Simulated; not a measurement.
# SnSb: strong compression

The task here is to estimate one member of a computed series from the others.

Computed with an electronic-structure code (DFT PBE, with the methods named in each step, unless a step's input says otherwise).

## The system as given

Symmetry: Fm-3m, No. 225, cubic system. The conventional cell has a = 6.130 Å, b = 6.130 Å, c = 6.130 Å, α = 90.00°, β = 90.00°, γ = 90.00°. Around Sn (site symmetry m-3m) lie 6 Sb at 3.06 Å. Sb (site symmetry m-3m) has 6 Sn at 3.06 Å as nearest neighbours.

Coordinates:

```
Sn Sb
1.0
     0.00000    3.06500    3.06500
     3.06500    0.00000    3.06500
     3.06500    3.06500    0.00000
Sn Sb
1 1
Direct
  0.00000 0.00000 0.00000
  0.50000 0.50000 0.50000
```

Whether this phase is the stable one at these pressures isn't tested.

Atoms are numbered in the order of the input: Sn1, Sb2.

The first run:

File input.yaml:

```yaml
crystal:
  lattice:
    - [0.0, 3.065, 3.065]
    - [3.065, 0.0, 3.065]
    - [3.065, 3.065, 0.0]
  atoms:
    - { symbol: Sn, position: [0.0, 0.0, 0.0] }
    - { symbol: Sb, position: [0.5, 0.5, 0.5] }
kpoints:
  mp_grid: { grid: [10, 10, 10] }
  band_path:
    path:
      - [0.0, 0.0, 0.0]
      - [0.5, 0.0, 0.5]
      - [0.625, 0.25, 0.625]
      - [0.375, 0.375, 0.75]
      - [0.0, 0.0, 0.0]
      - [0.5, 0.5, 0.5]
      - [0.5, 0.25, 0.75]
      - [0.5, 0.0, 0.5]
    npoints: 14
scf:
  occupations: { method: fermi_dirac, width: 0.05 }
hamiltonian:
  xc: pbe
  pseudopotentials: { kind: all_electron, lapw: { basis_error: 0.001 } }
output:
  forces: true
  stress: true
  eigenvalues: true
  populations: true
```

Launch:

```bash
dft run input.yaml --threads 1 --pin off --max-ram 2048MiB --backend cpu --events-out ev --progress --plain --runs-dir out
```

Among the steps run: The reference volume, LAPW; Volume scaled by 1, crystal datasets; Volume scaled by 0.85, LAPW; Volume scaled by 0.65, LAPW; Volume scaled by 0.5, LAPW.

One table of the session follows, with a row left open; its other results are not shown here.

```
          method  volume over the first  volume (Å³/atom)  pressure (GPa)
            LAPW                      1            28.793            1.68
            LAPW                   0.85            24.474           15.53
            LAPW                   0.65                 ?               ?
            LAPW                    0.5            14.397          206.62
             PAW                      1            28.793            1.68
             PAW                   0.85            24.474           15.53
             PAW                   0.65            18.716           71.19
             PAW                    0.5            14.397          206.74
crystal datasets                      1            28.793            1.68
```

Q: Estimate the row for LAPW, 0.65 from the others.

**Answer.** volume (Å³/atom): 18.716; pressure (GPa): 71.16.

Caveats from the session: A fit over so wide a range leans to the high pressures, so B₀ can be off by several per cent. Spin-orbit coupling is left out, though the cell holds Sb; in elements this heavy it can shift bands and gaps by tenths of an eV. Warnings in the runs' records: gradients without spin orbit, stress scf threshold loose, crystal datasets made.

Time and hardware: 13 timed runs behind this (inputs of 2 atoms) took 1.6 to 28 s of wall time each (median 5.7 s), on one thread of Arm Neoverse V1. The hosts were shared, so the times are rough. The program was a development build.
